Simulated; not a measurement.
Here is a calculation.

input.yaml

```yaml
crystal:
  lattice:
    - [0.0, 2.9689276942, 2.9689276942]
    - [2.9689276942, 0.0, 2.9689276942]
    - [2.9689276942, 2.9689276942, 0.0]
  atoms:
    - { symbol: Se, position: [0.75, 0.75, 0.75] }
    - { symbol: Mg, position: [0.0, 0.0, 0.0] }
hamiltonian:
  xc: pbe
  pseudopotentials: { kind: paw }
kpoints:
  mp_grid: { grid: [8, 8, 8] }
scf:
  occupations: { method: fermi_dirac, width: 0.05 }
output:
  forces: true
  stress: true
  eigenvalues: true
```

Potentials or basis: built-in PAW.

The run is started by

```sh
$ dft run input.yaml --threads 2 --pin off --max-ram 5120MiB --backend cpu --events-out ev --progress --plain --runs-dir out
```

Question: Estimate the pressure.

Answer: 1.4 GPa.

Question: Predict the band gap on the k mesh.

Answer: 2.67 eV, direct.

A hybrid or GW would open this gap; PBE tends to underestimate it.

Time and hardware: the PBE single point behind this (2 atoms in its input) needed 1 s of wall time on 2 threads of Arm Neoverse V2, with a peak memory of 0.31 GiB. The host was shared, and the program was a development build.
